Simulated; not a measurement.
Crystal: TaSe2.

```xyz
3
Lattice="3.5098 0.0000 0.0000 -1.7549 3.0396 0.0000 0.0000 0.0000 6.5996" Properties=species:S:1:pos:R:3 pbc="T T T"
Ta    0.0000    0.0000    0.0000
Se    0.0000    2.0264    1.6275
Se    1.7549    1.0132    4.9721
```

The cell is a database's computed one.

- Program: an electronic-structure code
- Task: relaxation of cell and atoms
- Functional: RPBE
- Potentials or basis: built-in PAW
- Cutoff: 420 eV (not typed: the program's choice for these potentials)
- k mesh: 9 × 9 × 4
- Occupations: fermi-dirac, width 0.05 eV
- Spin: no spin polarisation

At the start: volume 23.47 Å³/atom.

Q: Where does the relaxation end?

A: It ends after 14 steps and the volume is 29.96 Å³/atom (+27.6 %); space group P-3m1 (No. 164, to 0.05 Å).

The path:
```
step  energy change (eV)  largest force (eV/Å)  volume (Å³)
   1              0.0000                0.3974        70.41
   2             -0.0276                0.5015        76.15
   3             -0.0593                0.0338        78.48
   4             -0.0716                0.1408        79.27
   5             -0.0765                0.0893        80.96
   6             -0.0795                0.0117        83.41
   7             -0.0795                0.0002        83.71
   8             -0.0863                0.0010        83.71
   9             -0.0884                0.0644        86.00
  10             -0.0894                0.0040        87.27
  11             -0.0895                0.0021        88.04
  12             -0.0896                0.0090        89.51
  13             -0.0895                0.0007        89.87
  14             -0.0908                0.0004        89.87
```

Final structure:
```
Ta Se
1.0
     3.53878    0.00000    0.00000
    -1.76939    3.06468    0.00000
     0.00000    0.00000    8.28676
Ta Se
1 2
Cartesian
  0.0000 0.0000 0.0000
  0.0000 2.0431 1.6515
  1.7694 1.0216 6.6352
```

Caveat: the volume moved by over 15 %; the plane-wave basis is chosen anew once the cell has moved, so the energies of steps on either side of that aren't comparable; this functional lacks dispersion, which binds the layers, so the pressure and a relaxed spacing across them are unreliable, and here the layers came unbound; the PAW data sets come from PBE, with cores solved anew for the run's functional, which leaves a small shift of forces and pressure.

The RPBE cell relaxation behind this (3 atoms in its input) needed 34 s (wall time) on 2 threads of Arm Neoverse V2, with a peak memory of 0.42 GiB. The command was `dft run input.yaml --threads 2 --pin off --max-ram 5632MiB --backend cpu --events-out ev --progress --plain --runs-dir out`. The host was shared, so the time is rough. The program was a development build.
